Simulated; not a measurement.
## Relaxing CrB

All numbers below come from DFT PBEsol, scalar-relativistic, plane waves, PAW. Run with 420 eV cutoff, 12×6×12 k-mesh, Gaussian smearing of 0.10 eV, no spin polarisation.

What was changed: equal strain along all axes, cell held, atoms relaxed: +4.0 %.

Command:

```bash
dft run input.yaml --threads 1 --pin off --max-ram 2560MiB --backend cpu --events-out ev --progress --plain --runs-dir out
```

Input:

```yaml
crystal:
  lattice:
    - [3.0091249587, 0.0, 0.0]
    - [0.0, 8.0844332151, 0.0]
    - [0.0, 0.0, 3.0093978315]
  atoms:
    - { symbol: Cr, position: [0.5, 0.644406611, 0.75] }
    - { symbol: Cr, position: [0.0, 0.855593389, 0.25] }
    - { symbol: Cr, position: [0.0, 0.144406611, 0.75] }
    - { symbol: Cr, position: [0.5, 0.355593389, 0.25] }
    - { symbol: B, position: [0.5, 0.9353806559, 0.75] }
    - { symbol: B, position: [0.0, 0.5646193441, 0.25] }
    - { symbol: B, position: [0.0, 0.4353806559, 0.75] }
    - { symbol: B, position: [0.5, 0.0646193441, 0.25] }
basis:
  ecutwfc: 420
kpoints:
  mp_grid: { grid: [12, 6, 12] }
hamiltonian:
  xc: pbesol
scf:
  occupations: { method: gaussian, width: 0.1 }
output:
  forces: true
  stress: true
  eigenvalues: true
relax:
  adjacent_minimum: "off"
  f_tol: 0.008
  max_steps: 40
```

F is the free energy.

Steps:

| step | F − F(1) (eV) | largest force component (eV/Å) |
| --- | --- | --- |
| 1 | 0.0000 | 0.182 |
| 2 | -0.0039 | 0.089 |
| 3 | -0.0056 | 0.022 |
| 4 | -0.0057 | 0.001 |

Relaxed structure:

```
CELL_PARAMETERS angstrom
3.00912 0.00000 0.00000
0.00000 8.08443 0.00000
0.00000 0.00000 3.00940
ATOMIC_POSITIONS crystal
Cr 0.50000 0.64319 0.75000
Cr 0.00000 0.85681 0.25000
Cr 0.00000 0.14319 0.75000
Cr 0.50000 0.35681 0.25000
B 0.50000 0.93637 0.75000
B 0.00000 0.56363 0.25000
B 0.00000 0.43637 0.75000
B 0.50000 0.06363 0.25000
```

The structure is orthorhombic, space group Cmcm (No. 63). Conventional cell: a = 3.009 Å, b = 8.084 Å, c = 3.009 Å, α = 90.00°, β = 90.00°, γ = 90.00°. Cr (site symmetry m2m) has 7 B at 2.22 to 2.37 Å as nearest neighbours. B (site symmetry m2m) has 2 B at 1.82 Å as nearest neighbours.

The run converged. It took 2.3 min on 1 thread of Arm Neoverse V1 (shared host), peak memory 0.67 GiB.